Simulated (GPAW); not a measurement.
# MnI2 (P-3m1) in GPAW: equation of state

How stiff is MnI2 in PBEsol, and what volume does it want? The cell is scaled to several volumes.

Everything below comes from runs of GPAW 26.7.0. Logs are shortened: lines on timing, memory, paths and dates and some standing lists are left out, and cuts for length are marked. The log counts tension as positive stress, the text compression.

## (1) Starting point

The structure is trigonal, space group P-3m1 (No. 164). The conventional cell has a = 4.160 Å, b = 4.160 Å, c = 6.820 Å, α = 90.00°, β = 90.00°, γ = 120.00°. I (site symmetry 3m) is surrounded by 3 Mn at 2.95 Å. Mn (site symmetry -3m) has 6 I at 2.95 Å as nearest neighbours.

## (2) Equation of state, PBEsol, collinear spin, ferromagnetic start

File run.py:

```python
from ase import Atoms
from ase.eos import EquationOfState
from ase.io import Trajectory
from ase.units import GPa
from ase.parallel import parprint
from gpaw import GPAW, PW, setup_paths

setup_paths.insert(0, '.')

atoms = Atoms(['I', 'I', 'Mn'],
              cell=[[4.16, 0.0, 0.0],
                    [-2.08, 3.6026656797, 0.0],
                    [0.0, 0.0, 6.82]],
              scaled_positions=[[0.6666666667, 0.3333333333, 0.75],
                                [0.3333333333, 0.6666666667, 0.25],
                                [0.0, 0.0, 0.0]],
              pbc=True)
atoms.set_initial_magnetic_moments([0.0, 0.0, 4.0])

traj = Trajectory('eos.traj', 'w')
volumes, energies = [], []
for x in [0.94, 0.96, 0.98, 1.0, 1.02, 1.04, 1.06]:
    a = atoms.copy()
    a.set_cell(atoms.cell * x**(1 / 3), scale_atoms=True)
    calc = GPAW(mode=PW(600),
                xc='PBEsol',
                kpts={'size': (7, 7, 4), 'gamma': True},
                occupations={'name': 'fermi-dirac', 'width': 0.05},
                nbands=27,
                convergence={'density': 1e-05, 'energy': 1e-05},
                maxiter=150,
                txt=f'eos-{x:.2f}.txt')
    a.calc = calc
    energies.append(a.get_potential_energy(force_consistent=True))
    volumes.append(a.get_volume())
    p = -a.get_stress()[:3].mean() / GPa
    calc.write(f'eos-{x:.2f}.gpw')
    traj.write(a)
    parprint(f'{x:.2f} {volumes[-1]:10.4f} A^3 {energies[-1]:14.6f} eV {p:9.3f} GPa', flush=True)

v0, e0, B = EquationOfState(volumes, energies, eos='birchmurnaghan').fit()
parprint(f'V0 = {v0:.4f} A^3, E0 = {e0:.6f} eV, B0 = {B / GPa:.2f} GPa')
```

Potentials or basis: PAW data sets generated in the run's folder for this functional, pw.

The run is started by

```sh
$ gpaw-setup -f PBEsol I Mn
$ OMP_NUM_THREADS=1 mpirun -n 4 gpaw python run.py
```

The log of the run:

```text
__  _  _
 | _ |_)|_||  |
 |__||  | ||/\| - 26.7.0

Input parameters:
  mode=PW(ecut=600.0),
  convergence={'density': 1e-05, 'energy': 1e-05},
  kpts=MonkhorstPack(size=(7, 7, 4), gamma=True),
  maxiter=150,
  nbands=27,
  occupations=Occupations(name='fermi-dirac', width=0.05),
  xc=XC(name='PBEsol')

Diagonalizing LCAO Hamiltonian
Converting LCAO to pw mode

             I

         I

       Mn

Atoms  # Å, Bohr magnetons
|   | symbol |         x |        y |        z |    initial magnetic moments |
|---|--------|-----------|----------|----------|-----------------------------|
| 0 |      I |  2.037539 | 1.176374 | 5.010583 | ( 0.0000,  0.0000,  0.0000) |
| 1 |      I | -0.000000 | 2.352748 | 1.670194 | ( 0.0000,  0.0000,  0.0000) |
| 2 |     Mn |  0.000000 | 0.000000 | 0.000000 | ( 0.0000,  0.0000,  4.0000) |

Unit cell  # Å
| periodic |         x |        y |        z |  lengths |     angles |
|----------|-----------|----------|----------|----------|------------|
|      yes |  4.075078 | 0.000000 | 0.000000 | 4.075078 |  90.000000 |
|      yes | -2.037539 | 3.529121 | 0.000000 | 4.075078 |  90.000000 |
|      yes |  0.000000 | 0.000000 | 6.680777 | 6.680777 | 120.000000 |

Number of symmetries: 12
Symmetry operations  # r_c * U_cc + t_c -> r_c
|    | kind |            matrix            |
|----|------|------------------------------|
|  0 |  σ   |  1, 1, 0,  0,-1, 0,  0, 0, 1 |
|  1 |  S6  |  1, 1, 0, -1, 0, 0,  0, 0,-1 |
|  2 |  E   |  1, 0, 0,  0, 1, 0,  0, 0, 1 |
|  3 |  C2  |  1, 0, 0, -1,-1, 0,  0, 0,-1 |
|  4 |  C2  |  0, 1, 0,  1, 0, 0,  0, 0,-1 |
|  5 |  C3  |  0, 1, 0, -1,-1, 0,  0, 0, 1 |
|  6 |  S6  |  0,-1, 0,  1, 1, 0,  0, 0,-1 |
|  7 |  σ   |  0,-1, 0, -1, 0, 0,  0, 0, 1 |
|  8 |  σ   | -1, 0, 0,  1, 1, 0,  0, 0, 1 |
|  9 |  i   | -1, 0, 0,  0,-1, 0,  0, 0,-1 |
| 10 |  C3  | -1,-1, 0,  1, 0, 0,  0, 0, 1 |
| 11 |  C2  | -1,-1, 0,  0, 1, 0,  0, 0,-1 |

BZ-sampling:
  Number of BZ points: 196
  Number of IBZ points: 28

  Monkhorst-Pack size: [7, 7, 4]
  Monkhorst-Pack shift: [0.0, 0.0, 0.125]

K-points  # in reciprocal-cell coordinates
|     |                                coordinates |     weight |
|-----|--------------------------------------------|------------|
|   0 | (  0.00000000,   0.00000000,   0.00000000) | 0.00510204 |
|   1 | (  0.00000000,   0.00000000,   0.25000000) | 0.01020408 |
|   2 | (  0.00000000,   0.00000000,   0.50000000) | 0.00510204 |
|   3 | (  0.14285714,   0.00000000,  -0.25000000) | 0.03061224 |
|   4 | (  0.14285714,   0.00000000,   0.00000000) | 0.03061224 |
|   5 | (  0.14285714,   0.00000000,   0.25000000) | 0.03061224 |
|   6 | (  0.14285714,   0.00000000,   0.50000000) | 0.03061224 |
|   7 | (  0.28571429,  -0.14285714,   0.00000000) | 0.03061224 |
|   8 | (  0.28571429,  -0.14285714,   0.25000000) | 0.06122449 |
|   9 | (  0.28571429,  -0.14285714,   0.50000000) | 0.03061224 |
| ... |                                            |            |
|  27 | (  0.42857143,   0.42857143,   0.50000000) | 0.03061224 |

Plane wave coefficients: 3228
Cutoff: 600.0 eV

Spin-components: 2 (collinear spins)
Bands:           27
Projectors:      16
Spin-degeneracy: 1
Datatype:        complex128

Parallelization:
  kpt:    4
  domain: 1
  band:   1

Density:
  Valence electrons: 29.0
  Components: 2
  Grid points: [24 24 40]
  Charge: 0.0  # |e|

Potential:
  Grid points: [24 24 40]

species:
  I:
    name:    Iodine
    Z:       53.0
    valence: 7
    core:    46
    charge:  0.0  # [|e|]
    compensation charges:
      type: gauss
      rc: 0.37  # [Å]
      lmax: 2
    cutoffs:
      filter: 2.06  # [Å]
      core: 2.90  # [Å]
    projectors
    | kind |    occ | energy [eV] | rcut [Å] |
    |------|--------|-------------|----------|
    |   5s |  2.000 |     -17.423 |    1.164 |
    |   5p |  5.000 |      -7.100 |    1.164 |
    |    s |        |       9.788 |    1.164 |
    |    p |        |      20.112 |    1.164 |
    |    d |        |       0.000 |    1.164 |

    Using partial waves for I as LCAO basis

  Mn:
    name:    Manganese
    Z:       25.0
    valence: 15
    core:    10
    charge:  0.0  # [|e|]
    compensation charges:
      type: gauss
      rc: 0.38  # [Å]
      lmax: 2
    cutoffs:
      filter: 2.14  # [Å]
      core: 0.86  # [Å]
    projectors
    | kind |    occ | energy [eV] | rcut [Å] |
    |------|--------|-------------|----------|
    |   3s |  2.000 |     -85.624 |    1.275 |
    |   4s |  2.000 |      -5.124 |    1.275 |
    |   3p |  6.000 |     -54.486 |    1.281 |
    |   4p |  0.000 |      -1.348 |    1.281 |
    |   3d |  5.000 |      -6.794 |    1.138 |
    |    d |        |      20.417 |    1.138 |

    Using partial waves for Mn as LCAO basis

Reference energy: -418403.313245  # eV

eigensolver:
  PPCG
  Converge bands: occupied
  niter=2

density mixing:
  MSR1-Mixer
  Pratt-step length: 0.05
  Maximum mixing coefficient: 0.75
  Old densities: 10
  SVD Regularization: 0.005
  Good broyden scale: 1.0
  Trust region scale: 1.0
  Backstep threshold: 4.0
  History deletion threshold: 6.0
  Fourier metric: weight=20.0, sigma=0.015

occupation numbers:
  Fermi-Dirac:
    width: 0.0500  # eV

poisson solver:
  ecut: 4800.0  # eV

xc functional:
  name: PBEsol with 2 nearest neighbor stencil

convergence criteria:
- Maximum integral of absolute [dens]ity change: 1e-05 electrons / valence electron
- Maximum [total energy] change in last 3 cyles: 1e-05 eV / valence electron
- Maximum integral of absolute [eigenst]ate change: 4e-08 eV^2 / valence electron
maximum number of iterations: 150

SCF iterations
|iter     | |      energy | eigst |  dens |  magmom |
|---------|-|-------------|-------|-------|---------|
|iter:   1| |  -14.815551 | -0.15 |       |  +4.0023|
|iter:   2| |  -14.739110 | -2.18 | -1.12 |  +4.0483|
|iter:   3| |  -14.804705 | -2.80 | -1.16 |  +4.5772|
|iter:   4| |  -14.802601 | -3.05 | -1.44 |  +4.9864|
|iter:   5| |  -14.800251 | -3.90 | -2.20 |  +5.0308|
|iter:   6| |  -14.799969 | -4.76 | -2.56 |  +5.0149|
|iter:   7| |  -14.800000c| -5.33 | -2.98 |  +5.0011|
|iter:   8| |  -14.800002c| -6.46 | -3.56 |  +4.9995|
|iter:   9| |  -14.800002c| -7.67c| -4.33 |  +4.9997|
|iter:  10| |  -14.800002c| -7.74c| -4.74 |  +4.9999|
|iter:  11| |  -14.800002c| -9.09c| -5.30c|  +5.0000|

Converged in 11 steps
Energy contributions relative to reference atoms: (reference = -418403.313245)

Energy contributions:
  Kinetic:          20.471455
  Coulomb:         -17.403641
  Zero:              0.084552
  External:          0.000000
  Xc:              -17.952363
  Entropy:          -0.000010
  Spinorbit:         0.000000
  ----------------------------
  Free energy:     -14.800007
  Extrapolated:    -14.800002

dipole moment: (-4.485479, -7.769078, -14.707196)  # |e|*Ang

Total magnetic moment: (0.000000, 0.000000, 4.999985)

Local magnetic moments
|        x |        y |        z |
|----------|----------|----------|
| 0.000000 | 0.000000 | 0.085585 |  # I    0
| 0.000000 | 0.000000 | 0.085585 |  # I    1
| 0.000000 | 0.000000 | 4.250345 |  # Mn   2

Fermi level: 4.599
Eigenvalues  # (at kpt = [0.000, 0.000, 0.000])
| band index |      eig [eV] | occ [0-1] |      eig [eV] | occ [0-1] |
|------------|---------------|-----------|---------------|-----------|
|          0 |       -76.969 |     1.000 |       -72.271 |     1.000 |
|        ... |               |           |               |           |
|          7 |         0.598 |     1.000 |         2.180 |     1.000 |
|          8 |         0.598 |     1.000 |         2.180 |     1.000 |
|          9 |         1.487 |     1.000 |         3.281 |     1.000 |
|         10 |         1.487 |     1.000 |         3.281 |     1.000 |
|         11 |         1.701 |     1.000 |         3.340 |     1.000 |
|         12 |         3.125 |     1.000 |         5.419 |     0.000 |
|         13 |         3.125 |     1.000 |         5.421 |     0.000 |
|         14 |         3.201 |     1.000 |         5.495 |     0.000 |
|         15 |         4.022 |     1.000 |         6.432 |     0.000 |
|         16 |         4.022 |     1.000 |         6.432 |     0.000 |
|         17 |         6.855 |     0.000 |         7.586 |     0.000 |
|         18 |         7.914 |     0.000 |         8.314 |     0.000 |
|         19 |        10.140 |     0.000 |        10.867 |     0.000 |
|         20 |        10.140 |     0.000 |        10.867 |     0.000 |
|         21 |        11.958 |     0.000 |        12.716 |     0.000 |
|        ... |               |           |               |           |
|         26 |        13.880 |     0.000 |        14.420 |     0.000 |

Gap: 0.876 eV
Transition (v -> c):
  (s=0, k=2, n=16, [0.00, 0.00, 0.50]) -> (s=1, k=19, n=12, [0.43, 0.00, 0.00])
Direct/indirect transitions are different
Direct gap: 1.031 eV
Transition at: (s=0->1, k=19, n=16, [0.43, 0.00, 0.00])

Stress tensor  # eV/Ang^3
|        x |        y |        z |
|----------|----------|----------|
| 0.002677 | 0.000000 | 0.000000 |
| 0.000000 | 0.002677 | 0.000000 |
| 0.000000 | 0.000000 | 0.002909 |

# Writing to eos-0.94.gpw (mode='')
```

It took 2.6 min on 4 MPI ranks of Arm Neoverse V2, shared host; peak memory 0.41 GiB.

Results:

- Equilibrium volume: 31.65 Å³/atom (rough: see the caveat)
- Bulk modulus at fixed shape and positions: 38 GPa (rough)

Energy against volume, from the lowest point:
```csv
volume (Å³/atom),energy (meV/atom)
32.026,0.00
32.708,3.43
33.389,9.75
34.071,18.63
34.752,29.78
35.433,42.93
36.115,57.85
```

Caveat: the minimum lies near or beyond the end of the volumes run; the cell was scaled at fixed shape and fractional positions, which overstates the stiffness of a crystal with free parameters, most of all of layers and chains; this functional lacks dispersion, which binds the layers, so the pressure and a relaxed spacing across them are unreliable.
